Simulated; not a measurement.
# Ba2Bi (001): surface energy and levels, part 2 of 3

This session takes Ba2Bi and sets out to find the bulk's equilibrium cell, then cut the (001) surface, relax it and get its surface energy and levels.

DFT PBE, scalar-relativistic, plane waves, PAW. The steps go on from the part before.

## (4) Bulk reference on the slab's mesh

The input, input.yaml:

```yaml
crystal:
  lattice:
    - [5.3501951913, 0.0, 0.0]
    - [0.0, 5.3501951913, 0.0]
    - [2.6750975957, -2.6750975957, 9.6385105094]
  atoms:
    - { symbol: Ba, position: [0.0, 0.5, 0.0] }
    - { symbol: Ba, position: [0.3203374991, 0.6796625009, 0.3593250018] }
    - { symbol: Ba, position: [0.6796625009, 0.3203374991, 0.6406749982] }
    - { symbol: Ba, position: [0.5, 0.0, 0.0] }
    - { symbol: Bi, position: [0.1339341094, 0.8660658906, 0.7321317813] }
    - { symbol: Bi, position: [0.8660658906, 0.1339341094, 0.2678682187] }
basis:
  ecutwfc: 420
kpoints:
  mp_grid: { grid: [7, 7, 4] }
hamiltonian:
  xc: pbe
scf:
  occupations: { method: gaussian, width: 0.1 }
output:
  forces: true
  stress: true
  eigenvalues: true
```

Launch:

```console
$ dft run input.yaml --threads 4 --pin off --max-ram 10240MiB --backend cpu --events-out ev --progress --plain --runs-dir out
```

The log of the run, shortened:

```text
Warning: crystal.symmetry: narrowed to the stabiliser of the k-point mesh — unitary ops 16 → 4; excluded 12 operations that carry a point of the 7×7×4 mesh (shift [0, 0, 0]) off the mesh (the run samples exactly the mesh kpoints.mp_grid names, as under crystal.symmetry.detect: false, and [...]
Warning: RAYON_NUM_THREADS=4 ignored (pool sized by the plan → 4); use --threads N
[...]
Pseudopotentials: kind: paw
Pseudopotential: Ba, paw, valence charge 10, recommended cutoff 420 eV (normal), Ba.paw
Pseudopotential: Bi, paw, valence charge 15, recommended cutoff 420 eV (normal), Bi.paw
[...]
Fermi energy:    8.227009 eV
[...]
--- Forces (eV/Å), atoms counted from 1 ---
  atom   1  Ba     0.00000000    -0.00000000     0.00000000
  atom   2  Ba    -0.00001413     0.00001413    -0.00223644
  atom   3  Ba     0.00001413    -0.00001413     0.00223644
  atom   4  Ba    -0.00000000     0.00000000     0.00000000
  atom   5  Bi    -0.00001730     0.00001730     0.00098801
  atom   6  Bi     0.00001730    -0.00001730    -0.00098801
[...]
--- Stress (GPa, compression-positive) ---
       -0.054226       0.000509      -0.000010
        0.000509      -0.054226       0.000010
       -0.000010       0.000010      -0.030609
  P = ⅓ Tr σ = -0.0464 GPa (-0.464 kbar)
--- Band table (eV; the first three rows and the last of 60) ---
[...]
```

It took 15 s on 4 threads of Arm Neoverse V1, shared host; peak memory 0.95 GiB.

Bulk reference and slab share their plane, in-plane mesh and smearing. Its energy with the smearing taken to zero: -8099.3453 eV/atom.

## (5) Cutting the (001) slab

Miller indices refer to the conventional cell of the relaxed bulk, I4/mmm (No. 139): a = 5.350 Å, b = 5.350 Å, c = 19.277 Å, α = 90.00°, β = 90.00°, γ = 90.00°.

Cut from the relaxed bulk: a (001) slab, 16.7 Å thick as cut, with 15 Å of vacuum; its outer planes are Ba (top) and Bi (bottom).

The slab as cut. Layers, bottom to top:

```tsv
plane	atoms per cell	height over the lowest (Å)
1	Bi	0.00
2	Ba	0.88
3	Ba	3.59
4	Bi	4.47
5	Ba2	7.06
6	Bi	9.64
7	Ba	10.52
8	Ba	13.23
9	Bi	14.11
10	Ba2	16.70
```

## (6) The slab as cut, atoms at the bulk's places

The cell repeats along c, and a dipole correction in the vacuum removes the field between the copies.

The input, input.yaml:

```yaml
crystal:
  lattice:
    - [5.3501951913, 0.0, 0.0]
    - [0.0, 5.3501951913, 0.0]
    - [0.0, 0.0, 31.6951703776]
  atoms:
    - { symbol: Bi, position: [0.0, 0.0, 0.2366291113] }
    - { symbol: Ba, position: [0.5, 0.5, 0.2644411456] }
    - { symbol: Ba, position: [0.0, 0.0, 0.3499997612] }
    - { symbol: Bi, position: [0.5, 0.5, 0.3778117954] }
    - { symbol: Ba, position: [0.5, 0.0, 0.4592705985] }
    - { symbol: Ba, position: [0.0, 0.5, 0.4592705985] }
    - { symbol: Bi, position: [0.5, 0.5, 0.5407294015] }
    - { symbol: Ba, position: [0.0, 0.0, 0.5685414358] }
    - { symbol: Ba, position: [0.5, 0.5, 0.6541000513] }
    - { symbol: Bi, position: [0.0, 0.0, 0.6819120856] }
    - { symbol: Ba, position: [0.0, 0.5, 0.7633708887] }
    - { symbol: Ba, position: [0.5, 0.0, 0.7633708887] }
basis:
  ecutwfc: 420
kpoints:
  mp_grid: { grid: [7, 7, 1] }
hamiltonian:
  xc: pbe
scf:
  occupations: { method: gaussian, width: 0.1 }
output:
  forces: true
  eigenvalues: true
efield:
  axis: 3
  dipole_correction: true
  ramp_width: 0.04
```

Launch:

```console
$ dft run input.yaml --threads 4 --pin off --max-ram 10240MiB --backend cpu --events-out ev --progress --plain --runs-dir out
```

The log of the run:

```text
Warning: RAYON_NUM_THREADS=4 ignored (pool sized by the plan → 4); use --threads N
[... 9 set-up lines as earlier in the session ...]
Crystal: 12 atoms, lattice volume = 907.261 Å³
Basis set: ecut = 420 eV, 17585 PW (Γ), exchange–correlation on 72×72×432 points (8 copies of the dense FFT grid, shifted against one another)
Bands: 84, of which v1, the nominal top of the filled ones, is band 70 counted from 1 (69 counted from 0)
Symmetry: 8 space group operations
Space group: P4mm (ITA 99), of the structure as read, at distance tolerance 9.7e-5 Å
k-points: 10 of 49
[... 8 set-up lines as earlier in the session ...]
SCF iter   1: F=—  HF=-97189.569656 eV  |F-HF|=—  |Δ(HF+E_count)|=         —  Δρ=3.19e-3  dr2=4.41e0  ethr=1.77e-3  p=0.234 e·Å  D=4.66e-2 V/Å  ΔV_dip=-1.48 eV  dr2_dipole=4.22e0  V_vac-E_F(+/−)=2.68/4.17 eV  ⟨swp⟩=15.9  Hψ=5726  notcnv=0
efield: sawtooth ramp at fractional position 0.9800 (placed from the atoms, in the widest stretch of the axis that holds none; the zero of the levels goes with the place), width 0.0400; the density the first Hamiltonian is built on has a dipole p = 0.234 e·Å; the dipole correction subtracts the counter field D = 4.66e-2 V/Å, which shifts the + side's vacuum level by -1.48 eV against the − side's; the planar-averaged density in the ramp window peaks in size at 3.8e-5 e/Å³
preconditioner: auto → LDOS  [metal: Δε(μ)=0.046 eV  Ē_g=2.433 eV  σ=0.100 eV  W_gap=0.25  n_scr=132 (ndim 8)  ℏωp=6.5 eV  f_vac=0.345  D(μ)=11.63/eV (n_scr^D=50)  β→1.0]
SCF iter   2: F=—  HF=-97189.466058 eV  |F-HF|=—  |Δ(HF+E_count)|=   1.04e-1  Δρ=2.34e-3  dr2=2.95e0  ethr=1.77e-3  p=0.297 e·Å  D=5.93e-2 V/Å  ΔV_dip=-1.88 eV  dr2_dipole=3.35e0  V_vac-E_F(+/−)=2.77/4.65 eV  ⟨swp⟩=3.0  Hψ=1100  notcnv=0  defer=34
SCF iter   3: F=—  HF=-97189.452003 eV  |F-HF|=—  |Δ(HF+E_count)|=   1.41e-2  Δρ=1.07e-3  dr2=4.69e-1  ethr=1.77e-3  p=0.263 e·Å  D=5.26e-2 V/Å  ΔV_dip=-1.67 eV  dr2_dipole=4.20e-1  V_vac-E_F(+/−)=2.81/4.48 eV  ⟨swp⟩=1.7  Hψ=827  notcnv=0  defer=34
SCF iter   4: F=—  HF=-97189.447905 eV  |F-HF|=—  |Δ(HF+E_count)|=   4.10e-3  Δρ=3.98e-4  dr2=2.54e-2  ethr=3.35e-4  p=0.272 e·Å  D=5.43e-2 V/Å  ΔV_dip=-1.72 eV  dr2_dipole=2.34e-2  V_vac-E_F(+/−)=2.83/4.55 eV  ⟨swp⟩=1.2  Hψ=936  notcnv=0  defer=21
SCF iter   5: F=—  HF=-97189.447314 eV  |F-HF|=—  |Δ(HF+E_count)|=   5.92e-4  Δρ=2.75e-4  dr2=3.57e-2  ethr=1.81e-5  p=0.271 e·Å  D=5.41e-2 V/Å  ΔV_dip=-1.71 eV  dr2_dipole=4.49e-2  V_vac-E_F(+/−)=2.84/4.56 eV  ⟨swp⟩=1.9  Hψ=882  notcnv=0  defer=19
SCF iter   6: F=—  HF=-97189.447194 eV  |F-HF|=—  |Δ(HF+E_count)|=   1.19e-4  Δρ=1.34e-4  dr2=6.70e-3  ethr=1.81e-5  p=0.269 e·Å  D=5.36e-2 V/Å  ΔV_dip=-1.70 eV  dr2_dipole=8.02e-3  V_vac-E_F(+/−)=2.85/4.55 eV  ⟨swp⟩=1.0  Hψ=805  notcnv=0  defer=19
SCF iter   7: F=—  HF=-97189.447183 eV  |F-HF|=—  |Δ(HF+E_count)|=   1.10e-5  Δρ=3.90e-5  dr2=4.00e-5  ethr=4.79e-6  p=0.267 e·Å  D=5.34e-2 V/Å  ΔV_dip=-1.69 eV  dr2_dipole=3.35e-5  V_vac-E_F(+/−)=2.85/4.55 eV  ⟨swp⟩=1.0  Hψ=805  notcnv=0  defer=19
SCF iter   8: F=—  HF=-97189.447489 eV  |F-HF|=—  |Δ(HF+E_count)|=   3.06e-4  Δρ=1.87e-5  dr2=2.06e-5  ethr=2.86e-8  p=0.268 e·Å  D=5.34e-2 V/Å  ΔV_dip=-1.69 eV  dr2_dipole=1.50e-5  V_vac-E_F(+/−)=2.85/4.55 eV  ⟨swp⟩=3.0  Hψ=1004  notcnv=0  defer=19
SCF iter   9: F=—  HF=-97189.447490 eV  |F-HF|=—  |Δ(HF+E_count)|=   1.62e-6  Δρ=7.46e-6  dr2=1.04e-6  ethr=1.47e-8  p=0.268 e·Å  D=5.35e-2 V/Å  ΔV_dip=-1.69 eV  dr2_dipole=3.75e-8  V_vac-E_F(+/−)=2.85/4.55 eV  ⟨swp⟩=1.5  Hψ=822  notcnv=0  defer=19
SCF iter  10: F=—  HF=-97189.447491 eV  |F-HF|=—  |Δ(HF+E_count)|=   6.00e-7  Δρ=3.73e-6  dr2=2.69e-7  ethr=7.43e-10  p=0.268 e·Å  D=5.35e-2 V/Å  ΔV_dip=-1.69 eV  dr2_dipole=2.43e-8  V_vac-E_F(+/−)=2.85/4.55 eV  ⟨swp⟩=2.0  Hψ=1336  notcnv=0  defer=19
SCF iter  11: F=-97189.447491 eV  HF=-97189.447491 eV  |F-HF|=6.65e-9  |Δ(HF+E_count)|=   9.87e-8  Δρ=1.32e-6  dr2=3.77e-8  ethr=7.14e-11  p=0.268 e·Å  D=5.35e-2 V/Å  ΔV_dip=-1.70 eV  dr2_dipole=1.11e-8  V_vac-E_F(+/−)=2.85/4.55 eV  ⟨swp⟩=18.3  Hψ=4603  notcnv=0
WARN: efield: at this solve's end the planar-averaged density reaches 2.46e-5 e/Å³ inside the ramp window [0.9484, 0.0516] (bound 1e-5 e/Å³); the window's nearer edge stands 5.87 Å from this solve's nearest atom along the axis. Its work functions, free energy, forces, stress, dipole, levels and responses can be off, and this figure does not tell by how much. A short vacuum, a low `basis.ecutwfc` or `basis.ecutrho_ratio` and negative occupations (`scf.occupations.method`) can put density there. See the manual's quickstart, § The vacuum guard
SCF 1 converged in 11 iterations: F = -97189.447491 eV  dr2 = 3.77e-8
SCF converged after 11 iterations
Free energy (F): -97189.447491 eV
Harris-Foulkes:  -97189.447491 eV  (|F-HF|=6.65e-9)
Internal energy: -97189.376041 eV  (E = F + TS)
E sigma→0 (E₀):  -97189.411766 eV
Entropy (-TS):   -0.071450 eV (-5.954 meV/atom)
Fermi energy:    3.447677 eV
Dipole field:    D = 0.053554 V/Å  (p = 0.268511 e·Å, saw-weighted, corrected)
Work function:   Φ+ = 2.8499 eV   Φ− = 4.5477 eV
Levels:          The Fermi level and band energies are counted from a zero that moves with the ramp; work functions are not
Vacuum region:   at the solve's end the planar-averaged density reaches 2.46e-5 e/Å³ inside the ramp window [0.9484, 0.0516] (bound 1e-5 e/Å³)
--- Per-component energies (eV) ---
  E_band       = -1627.884090
  E_kinetic    = 2553.575561
  E_local      = -60348.188373  (includes V_loc(G=0)·N_el)
  E_nonlocal   = 2687.416824
  E_hartree    = 28283.034429
  E_xc         = -1941.467079
  E_vxc        = -1652.219595  (∫ρ·V_xc dr)
  E_paw        = -84462.609719  (= ΣΔE_a)
  E_vpaw       = -1433.896523  (= ΣTr[D̂ρ^β])
  E_aug_tail   = -0.001768  (compensation charges beyond the density's cutoff)
  E_efield     = 0.007190  (sawtooth field / dipole correction)
  E_vefield    = -0.630444  (∫n·V_field dr)
  E_ewald      = 16038.856893
  E_smearing   = -0.071450  (= −TS)
  E_closure    = -0.000000  (closes the sum)
  Σ components = -97189.447491   (vs F -97189.447491, Δ=0.00e0)
--- Forces (eV/Å), atoms counted from 1 ---
  atom   1  Bi    -0.00000000     0.00000000     0.79872804
  atom   2  Ba    -0.00000000     0.00000000    -0.67757392
  atom   3  Ba    -0.00000000     0.00000000    -0.32202822
  atom   4  Bi     0.00000000     0.00000000     0.44934593
  atom   5  Ba     0.00000000     0.00000000    -0.17032855
  atom   6  Ba    -0.00000000     0.00000000    -0.17032855
  atom   7  Bi    -0.00000000     0.00000000     0.06593728
  atom   8  Ba     0.00000000     0.00000000    -0.00978661
  atom   9  Ba     0.00000000     0.00000000    -0.03900169
  atom  10  Bi     0.00000000     0.00000000     0.04617596
  atom  11  Ba    -0.00000000     0.00000000     0.01440133
  atom  12  Ba     0.00000000     0.00000000     0.01440133
  max |Σ_I F_I| component: 5.77e-5 eV/Å
--- Band table (eV; the first three rows and the last of 10) ---
  k-point 0: bands = ["-25.5952", "-25.4441", "-25.4269", "-25.4039", "-25.2310", "-25.0376", "-24.8907", "-24.8420", "-18.6480", "-18.6445", "-18.6427", "-18.6427", "-18.6419", "-18.5259", "-18.5228", "-18.5228", "-18.5227", "-18.5216", "-18.2373", "-18.2361", "-18.2361", "-18.2336", "-18.2299", "-17.8584", "-17.8452", "-17.8450", "-17.8372", "-17.8372", "-11.1515", "-11.1515", "-10.9459", "-10.8524", "-10.8524", "-10.7513", "-10.6489", "-10.6489", "-10.5995", "-10.5955", "-10.5608", "-10.5608", "-10.4696", "-10.2946", "-10.2946", "-10.1837", "-10.1243", "-10.0963", "-10.0963", "-10.0248", "-9.9778", "-9.9778", "-9.9277", "-9.9277", "-6.7268", "-6.6182", "-6.2796", "-5.6969", "0.7882", "0.8633", "1.7983", "1.9495", "2.0249", "2.0249", "2.1699", "2.1699", "2.2307", "2.8271", "2.8271", "2.9045", "3.1468", "3.4439", "3.4823", "3.6721", "3.8236", "3.8236", "3.9061", "4.0488", "4.0775", "4.3741", "4.4786", "4.5164", "4.5164", "4.8778", "5.1741", "5.2254"]
  k-point 1: bands = ["-25.5857", "-25.4431", "-25.4273", "-25.4133", "-25.2215", "-25.0472", "-24.8903", "-24.8421", "-18.6481", "-18.6443", "-18.6427", "-18.6427", "-18.6418", "-18.5260", "-18.5229", "-18.5227", "-18.5225", "-18.5214", "-18.2373", "-18.2361", "-18.2360", "-18.2338", "-18.2297", "-17.8585", "-17.8451", "-17.8449", "-17.8373", "-17.8372", "-11.1229", "-11.1139", "-10.9329", "-10.8292", "-10.8151", "-10.7499", "-10.6508", "-10.6427", "-10.6371", "-10.5917", "-10.5629", "-10.5503", "-10.4599", "-10.3489", "-10.3414", "-10.2048", "-10.1420", "-10.0951", "-10.0806", "-10.0623", "-10.0225", "-10.0063", "-9.9311", "-9.9284", "-6.6940", "-6.5854", "-6.2636", "-5.6726", "0.8894", "0.9799", "1.5382", "1.8171", "1.9150", "1.9898", "2.1226", "2.2185", "2.4085", "2.4914", "2.7028", "2.9344", "3.2714", "3.3901", "3.6483", "3.6639", "3.6842", "3.8757", "3.9515", "4.1517", "4.2703", "4.4296", "4.4912", "4.5014", "4.6628", "4.9541", "5.0570", "5.1702"]
  k-point 2: bands = ["-25.5593", "-25.4424", "-25.4382", "-25.4284", "-25.1948", "-25.0742", "-24.8893", "-24.8421", "-18.6485", "-18.6440", "-18.6427", "-18.6425", "-18.6417", "-18.5264", "-18.5230", "-18.5227", "-18.5223", "-18.5209", "-18.2374", "-18.2360", "-18.2358", "-18.2341", "-18.2293", "-17.8588", "-17.8452", "-17.8445", "-17.8373", "-17.8372", "-11.0383", "-11.0065", "-10.8992", "-10.7762", "-10.7419", "-10.7120", "-10.6929", "-10.6453", "-10.6263", "-10.5853", "-10.5685", "-10.5628", "-10.4786", "-10.4674", "-10.4343", "-10.2587", "-10.2028", "-10.1645", "-10.1577", "-10.0747", "-10.0739", "-10.0296", "-9.9340", "-9.9298", "-6.6240", "-6.5153", "-6.2219", "-5.6174", "0.9257", "1.1497", "1.4182", "1.5001", "1.5181", "1.9098", "2.0119", "2.2665", "2.4914", "2.6306", "2.7010", "2.7478", "3.2382", "3.3780", "3.4286", "3.8748", "4.0869", "4.1565", "4.2287", "4.3480", "4.3516", "4.4423", "4.6470", "4.7948", "4.8407", "4.9666", "5.2339", "5.3505"]
  k-point 9: bands = ["-25.5024", "-25.4929", "-25.4376", "-25.4291", "-25.1377", "-25.1281", "-24.8877", "-24.8413", "-18.6481", "-18.6427", "-18.6424", "-18.6424", "-18.6416", "-18.5259", "-18.5225", "-18.5224", "-18.5223", "-18.5198", "-18.2370", "-18.2358", "-18.2358", "-18.2337", "-18.2281", "-17.8583", "-17.8446", "-17.8436", "-17.8375", "-17.8375", "-11.3374", "-11.2612", "-11.0467", "-11.0071", "-10.7962", "-10.7846", "-10.6952", "-10.6772", "-10.6307", "-10.6062", "-10.5720", "-10.5671", "-10.3431", "-10.3281", "-10.2577", "-10.1940", "-10.1294", "-10.1107", "-10.0868", "-10.0515", "-9.9534", "-9.9516", "-9.9307", "-9.8819", "-6.6261", "-6.5419", "-6.2216", "-5.6112", "1.2727", "1.4023", "1.4088", "1.5082", "1.6131", "1.7174", "2.0497", "2.1382", "2.1747", "2.8713", "2.9697", "2.9873", "3.1790", "3.4596", "3.5116", "3.6696", "3.8817", "4.0405", "4.1022", "4.2581", "4.3952", "4.5891", "4.6821", "4.7817", "4.7842", "5.5224", "5.6216", "5.6478"]
```

Run time: 27 s. Hardware: 4 threads of Arm Neoverse V1, shared host; peak memory 1.9 GiB.

This gives work function 2.85 eV (top face), 4.55 eV (bottom face); dipole along +c 0.269 e·Å per cell.

(Continued in part 3 of 3.)
